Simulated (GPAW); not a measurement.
AlIr:

```
Ir Al
1.0
     2.99455    0.00000    0.00000
     0.00000    2.99455    0.00000
     0.00000    0.00000    2.99455
Ir Al
1 1
Direct
  0.50000 0.50000 0.50000
  0.00000 0.00000 0.00000
```

The cell comes from a database or a generator and needn't be the stable form of this composition.

Base run:

| Property | Result |
| --- | --- |
| Program | GPAW 26.7.0 |
| Functional | LDA |
| Potentials or basis | the program's PAW data sets (release 1.2.1) made for this functional |
| Cutoff | 600 eV |
| Basis | pw |
| k mesh | 9 × 9 × 9 |
| Occupations | fermi-dirac, width 0.05 eV |
| Spin | spin-orbit coupling, no magnetisation |

Its results: pressure -5.9 GPa.

Q: The run is repeated on the same cell with these changes: functional from LDA to PBEsol; potentials or basis from the program's PAW data sets (release 1.2.1) made for this functional to PAW data sets generated in the run's folder for this functional. What comes out?

A: Pressure -0.8 GPa.

Caveats: spin-orbit coupling was added after a scalar SCF, so levels and gaps hold it while energy, forces, pressure and moments don't.

Not every run made on this cell is shown here.

Wall-clock times with 2 atoms in the input: LDA band structure, 30 s on one thread of Arm Neoverse V1; PBEsol band structure, 59 s on one thread of Arm Neoverse N1. This isn't a like-for-like benchmark. The hosts were shared with other jobs, which can slow a run.
